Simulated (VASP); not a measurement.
Input of a VASP 6.6.1 run:

File INCAR:

```
PREC = Accurate
ENCUT = 520
EDIFF = 1E-7
ISMEAR = 0
SIGMA = 0.02
LREAL = False
LASPH = True
NELM = 100
ALGO = Fast
ISIF = 2
LWAVE = False
LCHARG = False
GGA = PS
NBANDS = 27
```

File KPOINTS:

```
Automatic mesh
0
Gamma
  9 9 9
```

The input POSCAR:

```
GaSe
1.0
    1.8870902652      1.0895120726      8.7046986292
   -1.8870902652      1.0895120726      8.7046986292
    0.0000000000     -2.1790241452      8.7046986292
Ga Se
2 2
Direct
    0.9531865600      0.9531865600      0.9531865600
    0.0464604800      0.0464604800      0.0464604800
    0.2423276300      0.2423276300      0.2423276300
    0.4240253300      0.4240253300      0.4240253300
```

Potentials or basis: VASP PAW PBE potentials, release 64 (Ga_d, Se).

Run with:

```bash
$ cat potpaw_PBE.64/Ga_d/POTCAR potpaw_PBE.64/Se/POTCAR > POTCAR
$ mpirun -np 1 vasp_std > vasp.out
```

Q: Predict the band gap on the k mesh.

A: 1.29 eV, indirect (least direct gap 1.31 eV).

Q: Estimate the pressure.

A: -0.5 GPa.

Q: Predict the largest force.

A: 0.074 eV/Å.

Forces on the atoms (eV/Å):
```
Ga   0.000  0.000  0.074
Ga   0.000  0.000 -0.066
Se   0.000  0.000 -0.074
Se   0.000  0.000  0.066
```

Caveat: the PAW data sets were made with another functional, which shifts forces and pressure a little; an odd mesh through Γ misses points on the zone boundary, where band edges often lie. PBEsol gaps usually lie below the measured ones, often by a third to a half.

The PBEsol single point behind this (4 atoms in its input) took 30 min of wall time on one MPI rank of Intel Xeon Platinum 8488C (Sapphire Rapids). The host was shared, so the time is rough.
